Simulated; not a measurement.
TiAs:

```
CELL_PARAMETERS angstrom
3.68019 0.00000 0.00000
-1.84009 3.18714 0.00000
0.00000 0.00000 6.02367
ATOMIC_POSITIONS crystal
As 0.33333 0.66667 0.25000
As 0.66667 0.33333 0.75000
Ti 0.00000 0.00000 0.00000
Ti 0.00000 0.00000 0.50000
```

The cell is a database's computed one.

| Item | Value |
| --- | --- |
| Program | unnamed code |
| Task | relaxation of cell and atoms |
| Functional | BLYP |
| Potentials or basis | built-in PAW |
| Cutoff | 420 eV (not typed: the program's choice for these potentials) |
| k mesh | 8 × 8 × 5 |
| Occupations | fermi-dirac, width 0.05 eV |
| Spin | no spin polarisation |

At the start: volume 17.66 Å³/atom.

Task: How do energy, volume and symmetry change on relaxing?

Result: It ends after 5 steps and the volume is 18.71 Å³/atom (+5.9 %); space group P6_3/mmc (No. 194, to 0.05 Å).

The path:
| step | energy change (eV) | largest force (eV/Å) | volume (Å³) |
| --- | --- | --- | --- |
| 1 | 0.0000 | 0.0000 | 70.65 |
| 2 | -0.0710 | 0.0000 | 76.11 |
| 3 | -0.0809 | 0.0000 | 74.96 |
| 4 | -0.0810 | 0.0000 | 74.85 |
| 5 | -0.0823 | 0.0000 | 74.85 |

Final structure:
```xyz
4
Lattice="3.7631 0.0000 0.0000 -1.8815 3.2589 0.0000 0.0000 0.0000 6.1032" Properties=species:S:1:pos:R:3 pbc="T T T"
As    0.0000    2.1726    1.5258
As    1.8815    1.0863    4.5774
Ti    0.0000    0.0000    0.0000
Ti    0.0000    0.0000    3.0516
```

Caveat: the plane-wave basis is chosen anew once the cell has moved, so the energies of steps on either side of that aren't comparable; the PAW data sets come from PBE, with cores solved anew for the run's functional, which leaves a small shift of forces and pressure.

A run of the BLYP cell relaxation behind this (4 atoms in its input) needed 13 s of wall time on one thread of Intel Xeon at 2.3 GHz, with a peak memory of 0.43 GiB. Command: `dft run input.yaml --threads 1 --pin off --max-ram 3584MiB --backend cpu --events-out ev --progress --plain --runs-dir out`. The host was shared with other jobs. The program was a development build.
